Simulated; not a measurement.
**Structures of MgF2: which is lowest?**

Plane-wave DFT with scalar-relativistic PAW potentials, cutoff 420 eV, Γ-centred meshes chosen by cell and gap, Gaussian smearing with energies taken to zero width. Every cell was relaxed (cell and atoms) in a run of its own, within the symmetry of its start. Functional: PBEsol.

Relaxed structures (starts from databases or built by putting these elements on another compound's sites):
A. P4_2/mnm, 6 atoms in the computed cell, a = 4.639 Å, c = 3.063 Å; sites (symmetry × multiplicity) Mg m.mm × 2, F m.2m × 4; start: database
B. Imma, 6 atoms in the computed cell, a = 3.876 Å, b = 6.370 Å, c = 8.874 Å; sites (symmetry × multiplicity) Mg mm2 × 4, F 2/m.. × 4 + mm2 × 4; start: database

Problem. Rank them by energy. Could pressure change the order?

Solution.
| structure | group | E − E(lowest) (meV/atom) | V (Å³/atom) | gap on mesh (eV) |
| --- | --- | --- | --- | --- |
| A | P4_2/mnm | 0.0 | 10.99 | 6.89 |
| B | Imma | 127 | 18.26 | 6.53 |

A is lowest, 127 meV/atom under B. The lowest is also the densest of these, so pressure wouldn't bring one of the others in at first order. Other structures may lie lower than all of these, and vibrations aren't counted.

Timing: of two timed runs behind this (PBEsol cell relaxation; inputs of 6 atoms), the shorter took 39 s of wall time and the longer 57 s, on 1 to 4 threads of Intel Xeon Platinum 8375C (Ice Lake), where recorded. Some hosts were shared, and the program was a development build.
